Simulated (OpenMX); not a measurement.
TiH2:

```
Ti H
1.0
    -1.59650    1.59650    2.13350
     1.59650   -1.59650    2.13350
     1.59650    1.59650   -2.13350
Ti H
1 2
Direct
  0.00000 0.00000 0.00000
  0.25000 0.75000 0.50000
  0.75000 0.25000 0.50000
```

| Property | Result |
| --- | --- |
| Program | OpenMX 3.8.5 |
| Task | single point |
| Functional | PBE |
| Potentials or basis | OpenMX 2013 PBE set, Ti7.0-s3p2d2, H6.0-s2p1, grid cutoff 400 Ry |
| k mesh | 13 × 13 × 13 |
| Occupations | fermi-dirac, width 0.05 eV |
| Spin | no spin polarisation |

On this cell: pressure -1.2 GPa; largest force 0.005 eV/Å; band gap on the k mesh none (metal or under the smearing width).

The same run follows on a disturbed copy (atoms moved at random, drawn with an rms of 0.05 Å):

```xyz
3
Lattice="-1.5965 1.5965 2.1335 1.5965 -1.5965 2.1335 1.5965 1.5965 -2.1335" Properties=species:S:1:pos:R:3 pbc="T T T"
Ti   -0.0266   -0.0150    0.0369
H     1.5928    0.0201    1.1053
H     0.0207    1.6007    1.0660
```

Q: What changes?

A: The energy (extrapolated to zero smearing) moves by +4.4 meV/atom; pressure -1.0 GPa; largest force 0.392 eV/Å; band gap on the k mesh none (metal or under the smearing width).

Forces on the atoms (eV/Å):
```
Ti   0.272  0.242 -0.145
H   -0.080 -0.160 -0.054
H   -0.190 -0.081  0.196
```

Caveats: the basis of atomic orbitals isn't converged, which shifts pressures, moduli and gaps.

Cost: of two timed runs behind this (PBE single point; inputs of 3 atoms), the shorter took 1.7 min of wall time and the longer 1.8 min, on one thread of Arm Neoverse V2. Launch command: `openmx TiH2.dat -nt 1 > TiH2.std`. The hosts were shared, so the times are rough.
